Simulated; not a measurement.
# BAs: energy along a strain

BAs, F-43m, a = 4.777 Å (as given, not relaxed at this level: 0.6 GPa). The program: r2SCAN, PAW, 500 eV, Γ-centred 10×10×10 mesh on 2 atoms, Gaussian smearing 0.05 eV; no spin polarisation. Cell vectors (Å): 0.000 2.389 2.389; 2.389 0.000 2.389; 2.389 2.389 0.000. The cell is strained by x per cent times the pattern (1 -1 0 0 0 0) in the order xx yy zz yz xz xy (engineering shears), with fractional coordinates held. y is the free energy over the start, V0 = 13.626 Å³/atom. Symmetry makes y even in x.

| x (%) | y (meV/atom) |
| --- | --- |
| -2.00 | 7.63 |
| -1.00 | 1.91 |
| 0.00 | 0.00 |
| 0.25 | 0.12 |
| 0.50 | 0.48 |
| 0.75 | 1.07 |
| 1.25 | 2.98 |
| 1.50 | 4.29 |
| 1.75 | ? |

Q: Fit y = c2 x² + c4 x⁴ to the other rows, get the stiffness along the pattern, and predict the missing energy.

A: Least squares on the rows shown. y = 1.907 x² + 6.059×10⁻⁵ x⁴. The clamped-ion stiffness p·C·p = 2 × 19.07 eV × 160.2 / 13.626 Å³ = 448 GPa (second derivative at the start, which stands under stress). At x = 1.75 the fit asked for gives 5.84 meV/atom. The run gave 5.84 meV/atom, the same to the digits shown.

Time and hardware: 9 of the runs behind this (r2SCAN single point; inputs of 2 atoms) needed 7.8 to 16 s of wall time each (median 8.5 s), on one thread of Intel Xeon Platinum 8488C (Sapphire Rapids) or Intel Xeon at 2.5 GHz (Skylake/Cascade Lake). The hosts were shared with other jobs. The program was a development build.
